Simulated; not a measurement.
The system is LaTe.

```
La Te
1.0
     0.00000    3.21800    3.21800
     3.21800    0.00000    3.21800
     3.21800    3.21800    0.00000
La Te
1 1
Direct
  0.00000 0.00000 0.00000
  0.50000 0.50000 0.50000
```

Base run:

```yaml
Program: an electronic-structure code
Functional: LDA
Potentials_or_basis: built-in PAW
Cutoff: "420 eV (not typed: the program's choice for these potentials)"
k_mesh: 7 × 7 × 7
Occupations: fermi-dirac, width 0.05 eV
Spin: no spin polarisation
```

Its results: band gap on the k mesh none (metal or under the smearing width); pressure -2.5 GPa.

**Question.** The run is repeated on the same cell with these changes: functional from LDA to PBEsol. What comes out?

**Answer.** Band gap on the k mesh none (metal or under the smearing width); pressure -1.2 GPa.

PBEsol binds less tightly than LDA, so the same cell stands under more pressure.

Caveats: spin-orbit coupling is left out, which moves the levels of the heavy elements; the PAW data sets come from PBE, with cores solved anew for the run's functional, which leaves a small shift of forces and pressure.

Wall time of the runs with 2 atoms in the input: LDA band structure, 3.7 s; PBEsol band structure, 4 s. They ran on 2 threads of Arm Neoverse V2. This isn't a like-for-like benchmark. The hosts were shared with other jobs. The program was a development build.
